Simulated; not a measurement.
# NbB2: response to uniaxial strain along a

An exercise on one series of results from a longer session: the logs are not shown, and one member is left open.

Program: an electronic-structure code. Level of theory: DFT PBE, scalar-relativistic, plane waves, PAW. These are calculated values, not measurements.

2 further runs of the same task are left out: 2 set aside as unsound or not needed.

## Starting point

The structure is hexagonal, space group P6/mmm (No. 191). Conventional cell: a = 3.108 Å, b = 3.108 Å, c = 3.329 Å, α = 90.00°, β = 90.00°, γ = 120.00°. Nb (site symmetry 6/mmm) is surrounded by 12 B at 2.45 Å. B (site symmetry -6m2) has 3 B at 1.79 Å and 6 Nb at 2.45 Å as nearest neighbours.

As a file:

```xyz
3
Lattice="3.1081 0.0000 0.0000 -1.5541 2.6917 0.0000 0.0000 0.0000 3.3290" Properties=species:S:1:pos:R:3 pbc="T T T"
Nb    0.0000    0.0000    0.0000
B     0.0000    1.7945    1.6645
B     1.5541    0.8972    1.6645
```

It goes back to an entry of the Materials Project.

This cell was relaxed beforehand with the same method: volume 9.28 Å³/atom, gap on the mesh none (metal).

The unstrained cell comes from an earlier run at this level (3 atoms, E(σ→0) -4866.3051 eV, gap none (metal)).

Set-up of the first run:

File input.yaml:

```yaml
crystal:
  lattice:
    - [3.0615214444, 0.0, 0.0]
    - [-1.5307607222, 2.7018253072, 0.0]
    - [0.0, 0.0, 3.3414446593]
  atoms:
    - { symbol: Nb, position: [0.0, 0.0, 0.0] }
    - { symbol: B, position: [0.3333333333, 0.6666666667, 0.5] }
    - { symbol: B, position: [0.6666666667, 0.3333333333, 0.5] }
basis:
  ecutwfc: 420
kpoints:
  mp_grid: { grid: [15, 15, 12] }
hamiltonian:
  xc: pbe
scf:
  occupations: { method: gaussian, width: 0.1 }
output:
  forces: true
  stress: true
  eigenvalues: true
relax:
  adjacent_minimum: "off"
  f_tol: 0.008
  max_steps: 40
  cell: { stress_tol: 0.05, fix: [a, angles] }
```

Steps of the session up to this table: Strain -1.5 %; Strain +1.5 %; At -3.0 %; At +3.0 %; The cell strained by -4.5 %; Strain +4.5 %.

One table of the session follows, with a row left open; its other results are not shown here.

Lengths are those of the vectors of the cell that was run; stresses in GPa:

```
strain (%)  ΔE (meV/atom)  a (Å)  b (Å)  c (Å)
      -4.5           33.4  2.968  3.075  3.400
      -3.0              ?      ?      ?      ?
      -1.5            3.6  3.062  3.098  3.348
      +0.0            0.0  3.108  3.108  3.329
      +1.5            3.5  3.155  3.119  3.310
      +3.0           12.7  3.201  3.130  3.290
      +4.5           27.3  3.248  3.141  3.274
```

**Question.** Estimate the row for strain (%) = -3.0.

Worked estimate for «ΔE (meV/atom)». A straight line through the neighbours (-4.5, 33.4) and (-1.5, 3.6) gives 33.4 + (3.6 − 33.4) × (-3.0 + 4.5) / (-1.5 + 4.5) = 18.5; a parabola fitted to 3 rows on both sides gives 14.7.

**Answer.** ΔE (meV/atom): 14.7; a (Å): 3.015; b (Å): 3.088; c (Å): 3.370. In «ΔE (meV/atom)» the line misses by +3.8 and the parabola by 0.0.

ΔE is over the unstrained cell. Stress in GPa, positive in compression, on the Cartesian axes of the input. 

Limits of these values: Warnings in the runs' records: symmetry narrowed by cell relaxation.

Wall-clock times with 3 atoms in the input: PBE single point, 3.1 s; PBE cell relaxation (7 runs), 14 to 85 s each. They ran on one thread (processor not recorded). Each time covers all that its run computed. The program was a development build.
